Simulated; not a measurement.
## Step by step: YSe, 30 steps of 2.0 fs from 1200 K

Level of theory: DFT, r2SCAN, all-electron LAPW, scalar-relativistic.

Command: `dft run input.yaml --threads 2 --pin off --max-ram 4096MiB --backend cpu --events-out ev --progress --plain --runs-dir out` The run took 32 min on 2 threads of Arm Neoverse V1, on a shared host, peak memory 1 GiB.

```yaml
crystal:
  lattice:
    - [0.0, 5.703, 5.703]
    - [2.8515, 0.0, 2.8515]
    - [2.8515, 2.8515, 0.0]
  atoms:
    - { symbol: "Y", position: [0.25, 0.5, 0.5] }
    - { symbol: "Y", position: [0.75, 0.5, 0.5] }
    - { symbol: Se, position: [0.0, 0.0, 0.0] }
    - { symbol: Se, position: [0.5, 0.0, 0.0] }
kpoints:
  mp_grid: { grid: [3, 6, 6] }
scf:
  occupations: { method: fermi_dirac, width: 0.08 }
hamiltonian:
  xc: r2scan
  pseudopotentials: { kind: all_electron, lapw: { basis_error: 0.001 } }
output:
  forces: true
  stress: true
md:
  timestep: 2.0
  n_steps: 30
  ensemble: nve
  temperature: 1200
  initial_velocities: maxwell_boltzmann
  seed: 58158
```

The geometry is COD entry 1538958, unchecked; take it as a test cell.

Each frame lists Cartesian positions (Å) and forces (eV/Å). Free energies count from the first step, -316550.7002 eV.

Step 0 (t = 0.0 fs): E = 0.0 meV, T = 1200 K, conserved energy 0.0 meV

```
Y     2.8515    2.8515    2.8515     0.000   0.000   0.000
Y     2.8515    5.7030    5.7030     0.000   0.000   0.000
Se    0.0000    0.0000    0.0000     0.000   0.000   0.000
Se    0.0000    2.8515    2.8515     0.000   0.000   0.000
```

Step 1 (t = 2.0 fs): E = +2.5 meV, T = 1194 K, conserved energy 0.0 meV

```
Y     2.8470    2.8447    2.8642     0.033   0.075  -0.140
Y     2.8536    5.7045    5.7044     0.005   0.011  -0.083
Se   -0.0016    0.0063   -0.0074     0.010  -0.076   0.101
Se    0.0043    2.8512    2.8430    -0.048  -0.009   0.122
```

Step 2 (t = 4.0 fs): E = +10.0 meV, T = 1174 K, conserved energy 0.0 meV

```
Y     2.8425    2.8379    2.8769     0.067   0.151  -0.281
Y     2.8557    5.7060    5.7057     0.010   0.021  -0.166
Se   -0.0032    0.0126   -0.0148     0.019  -0.153   0.198
Se    0.0085    2.8508    2.8346    -0.096  -0.019   0.249
```

Step 3 (t = 6.0 fs): E = +22.3 meV, T = 1143 K, conserved energy 0.0 meV

```
Y     2.8381    2.8311    2.8895     0.101   0.227  -0.420
Y     2.8578    5.7075    5.7069     0.015   0.030  -0.248
Se   -0.0048    0.0189   -0.0220     0.027  -0.230   0.288
Se    0.0128    2.8505    2.8264    -0.144  -0.027   0.380
```

Step 4 (t = 8.0 fs): E = +39.2 meV, T = 1099 K, conserved energy 0.0 meV

```
Y     2.8337    2.8245    2.9018     0.136   0.304  -0.559
Y     2.8599    5.7090    5.7080     0.020   0.038  -0.329
Se   -0.0064    0.0250   -0.0291     0.034  -0.307   0.373
Se    0.0169    2.8501    2.8183    -0.190  -0.035   0.514
```

Step 5 (t = 10.0 fs): E = +60.6 meV, T = 1045 K, conserved energy +0.1 meV

```
Y     2.8294    2.8180    2.9140     0.169   0.380  -0.696
Y     2.8621    5.7106    5.7090     0.025   0.045  -0.407
Se   -0.0079    0.0309   -0.0361     0.041  -0.382   0.452
Se    0.0209    2.8497    2.8104    -0.235  -0.042   0.651
```

Step 6 (t = 12.0 fs): E = +85.5 meV, T = 981 K, conserved energy +0.1 meV

```
Y     2.8251    2.8117    2.9258     0.203   0.454  -0.831
Y     2.8642    5.7122    5.7099     0.029   0.050  -0.482
Se   -0.0095    0.0367   -0.0428     0.047  -0.457   0.525
Se    0.0249    2.8493    2.8029    -0.278  -0.048   0.788
```

Step 7 (t = 14.0 fs): E = +113.5 meV, T = 908 K, conserved energy +0.2 meV

```
Y     2.8209    2.8055    2.9373     0.236   0.527  -0.964
Y     2.8664    5.7137    5.7105     0.032   0.054  -0.553
Se   -0.0110    0.0423   -0.0492     0.052  -0.529   0.591
Se    0.0287    2.8489    2.7958    -0.320  -0.052   0.926
```

Step 8 (t = 16.0 fs): E = +144.0 meV, T = 830 K, conserved energy +0.2 meV

```
Y     2.8168    2.7996    2.9483     0.267   0.597  -1.093
Y     2.8685    5.7153    5.7108     0.035   0.057  -0.620
Se   -0.0125    0.0476   -0.0554     0.057  -0.598   0.651
Se    0.0323    2.8484    2.7891    -0.359  -0.056   1.062
```

Step 9 (t = 18.0 fs): E = +176.2 meV, T = 747 K, conserved energy +0.3 meV

```
Y     2.8129    2.7940    2.9589     0.297   0.665  -1.217
Y     2.8707    5.7170    5.7109     0.037   0.058  -0.681
Se   -0.0139    0.0526   -0.0612     0.061  -0.664   0.704
Se    0.0358    2.8479    2.7829    -0.396  -0.058   1.194
```

Step 10 (t = 20.0 fs): E = +209.5 meV, T = 662 K, conserved energy +0.3 meV

```
Y     2.8091    2.7886    2.9689     0.326   0.728  -1.335
Y     2.8729    5.7186    5.7107     0.038   0.057  -0.735
Se   -0.0154    0.0572   -0.0668     0.065  -0.726   0.750
Se    0.0391    2.8474    2.7774    -0.430  -0.059   1.320
```

Step 11 (t = 22.0 fs): E = +242.6 meV, T = 576 K, conserved energy +0.4 meV

```
Y     2.8054    2.7836    2.9784     0.354   0.787  -1.444
Y     2.8751    5.7203    5.7102     0.038   0.055  -0.783
Se   -0.0168    0.0616   -0.0719     0.069  -0.783   0.788
Se    0.0421    2.8469    2.7724    -0.461  -0.059   1.439
```

Step 12 (t = 24.0 fs): E = +274.9 meV, T = 494 K, conserved energy +0.4 meV

```
Y     2.8018    2.7789    2.9872     0.379   0.842  -1.545
Y     2.8773    5.7220    5.7094     0.038   0.051  -0.823
Se   -0.0181    0.0655   -0.0766     0.073  -0.835   0.820
Se    0.0450    2.8463    2.7682    -0.490  -0.058   1.548
```

Step 13 (t = 26.0 fs): E = +305.3 meV, T = 415 K, conserved energy +0.5 meV

```
Y     2.7985    2.7745    2.9954     0.403   0.892  -1.636
Y     2.8796    5.7238    5.7082     0.036   0.046  -0.855
Se   -0.0195    0.0690   -0.0810     0.077  -0.882   0.844
Se    0.0476    2.8457    2.7647    -0.516  -0.055   1.646
```

Step 14 (t = 28.0 fs): E = +333.2 meV, T = 343 K, conserved energy +0.5 meV

```
Y     2.7953    2.7706    3.0028     0.425   0.936  -1.715
Y     2.8818    5.7255    5.7066     0.033   0.039  -0.879
Se   -0.0207    0.0721   -0.0849     0.081  -0.923   0.863
Se    0.0499    2.8451    2.7620    -0.539  -0.052   1.730
```

Step 15 (t = 30.0 fs): E = +357.7 meV, T = 280 K, conserved energy +0.6 meV

```
Y     2.7923    2.7670    3.0096     0.445   0.975  -1.781
Y     2.8841    5.7273    5.7046     0.030   0.031  -0.894
Se   -0.0220    0.0748   -0.0885     0.085  -0.958   0.876
Se    0.0520    2.8445    2.7602    -0.560  -0.048   1.800
```

Step 16 (t = 32.0 fs): E = +378.3 meV, T = 227 K, conserved energy +0.6 meV

```
Y     2.7894    2.7639    3.0155     0.464   1.009  -1.835
Y     2.8864    5.7291    5.7023     0.025   0.021  -0.901
Se   -0.0232    0.0770   -0.0915     0.089  -0.987   0.883
Se    0.0538    2.8438    2.7593    -0.579  -0.043   1.852
```

Step 17 (t = 34.0 fs): E = +394.4 meV, T = 186 K, conserved energy +0.6 meV

```
Y     2.7868    2.7612    3.0206     0.482   1.037  -1.874
Y     2.8887    5.7308    5.6995     0.019   0.010  -0.900
Se   -0.0244    0.0787   -0.0942     0.094  -1.009   0.886
Se    0.0553    2.8431    2.7592    -0.595  -0.038   1.888
```

Step 18 (t = 36.0 fs): E = +405.6 meV, T = 157 K, conserved energy +0.6 meV

```
Y     2.7844    2.7590    3.0250     0.498   1.059  -1.898
Y     2.8910    5.7326    5.6964     0.012  -0.002  -0.890
Se   -0.0255    0.0799   -0.0964     0.098  -1.025   0.884
Se    0.0566    2.8424    2.7601    -0.609  -0.032   1.904
```

Step 19 (t = 38.0 fs): E = +411.6 meV, T = 141 K, conserved energy +0.6 meV

```
Y     2.7822    2.7572    3.0285     0.512   1.075  -1.907
Y     2.8933    5.7344    5.6928     0.005  -0.016  -0.872
Se   -0.0266    0.0806   -0.0982     0.103  -1.033   0.879
Se    0.0575    2.8417    2.7619    -0.620  -0.026   1.900
```

Step 20 (t = 40.0 fs): E = +412.6 meV, T = 139 K, conserved energy +0.6 meV

```
Y     2.7802    2.7559    3.0311     0.525   1.085  -1.900
Y     2.8956    5.7362    5.6889    -0.004  -0.031  -0.845
Se   -0.0276    0.0808   -0.0996     0.109  -1.035   0.869
Se    0.0581    2.8409    2.7647    -0.629  -0.020   1.876
```

Step 21 (t = 42.0 fs): E = +408.5 meV, T = 149 K, conserved energy +0.6 meV

```
Y     2.7785    2.7551    3.0330     0.535   1.089  -1.879
Y     2.8980    5.7380    5.6847    -0.014  -0.048  -0.810
Se   -0.0286    0.0805   -0.1005     0.115  -1.029   0.857
Se    0.0585    2.8402    2.7683    -0.636  -0.013   1.832
```

Step 22 (t = 44.0 fs): E = +399.7 meV, T = 172 K, conserved energy +0.6 meV

```
Y     2.7770    2.7547    3.0340     0.544   1.087  -1.843
Y     2.9003    5.7397    5.6801    -0.026  -0.065  -0.766
Se   -0.0295    0.0797   -0.1011     0.121  -1.017   0.841
Se    0.0585    2.8394    2.7729    -0.639  -0.006   1.768
```

Step 23 (t = 46.0 fs): E = +386.5 meV, T = 206 K, conserved energy +0.5 meV

```
Y     2.7757    2.7548    3.0343     0.551   1.079  -1.794
Y     2.9026    5.7415    5.6751    -0.038  -0.084  -0.713
Se   -0.0303    0.0784   -0.1012     0.127  -0.997   0.822
Se    0.0582    2.8387    2.7783    -0.640   0.002   1.685
```

Step 24 (t = 48.0 fs): E = +369.7 meV, T = 249 K, conserved energy +0.5 meV

```
Y     2.7747    2.7554    3.0337     0.555   1.066  -1.732
Y     2.9048    5.7431    5.6699    -0.051  -0.104  -0.652
Se   -0.0311    0.0766   -0.1009     0.134  -0.971   0.801
Se    0.0576    2.8379    2.7845    -0.638   0.009   1.583
```

Step 25 (t = 50.0 fs): E = +349.9 meV, T = 300 K, conserved energy +0.4 meV

```
Y     2.7739    2.7565    3.0324     0.557   1.046  -1.659
Y     2.9071    5.7448    5.6643    -0.066  -0.125  -0.582
Se   -0.0319    0.0743   -0.1002     0.140  -0.938   0.777
Se    0.0566    2.8371    2.7915    -0.632   0.017   1.464
```

Step 26 (t = 52.0 fs): E = +327.9 meV, T = 357 K, conserved energy +0.4 meV

```
Y     2.7734    2.7580    3.0304     0.557   1.021  -1.577
Y     2.9093    5.7464    5.6585    -0.081  -0.147  -0.504
Se   -0.0325    0.0716   -0.0991     0.147  -0.899   0.751
Se    0.0554    2.8364    2.7993    -0.623   0.026   1.329
```

Step 27 (t = 54.0 fs): E = +304.4 meV, T = 417 K, conserved energy +0.3 meV

```
Y     2.7730    2.7599    3.0277     0.553   0.990  -1.486
Y     2.9115    5.7479    5.6525    -0.098  -0.171  -0.417
Se   -0.0331    0.0684   -0.0977     0.154  -0.853   0.723
Se    0.0539    2.8357    2.8077    -0.609   0.035   1.180
```

Step 28 (t = 56.0 fs): E = +280.5 meV, T = 479 K, conserved energy +0.3 meV

```
Y     2.7730    2.7623    3.0244     0.546   0.953  -1.390
Y     2.9137    5.7493    5.6463    -0.116  -0.195  -0.321
Se   -0.0336    0.0648   -0.0959     0.161  -0.802   0.693
Se    0.0520    2.8350    2.8166    -0.592   0.044   1.018
```

Step 29 (t = 58.0 fs): E = +256.9 meV, T = 539 K, conserved energy +0.2 meV

```
Y     2.7731    2.7651    3.0204     0.536   0.912  -1.288
Y     2.9158    5.7507    5.6400    -0.134  -0.220  -0.218
Se   -0.0341    0.0609   -0.0938     0.168  -0.746   0.661
Se    0.0499    2.8343    2.8261    -0.570   0.054   0.845
```

Step 30 (t = 60.0 fs): E = +234.5 meV, T = 597 K, conserved energy +0.2 meV

```
Y     2.7735    2.7682    3.0159     0.522   0.866  -1.183
Y     2.9178    5.7520    5.6335    -0.154  -0.246  -0.108
Se   -0.0344    0.0565   -0.0913     0.176  -0.684   0.629
Se    0.0475    2.8336    2.8359    -0.544   0.064   0.663
```

(1) What is the mean temperature over the last 16 frames?

Answers

(1) 287 K; so short a run of so small a cell isn't equilibrated.
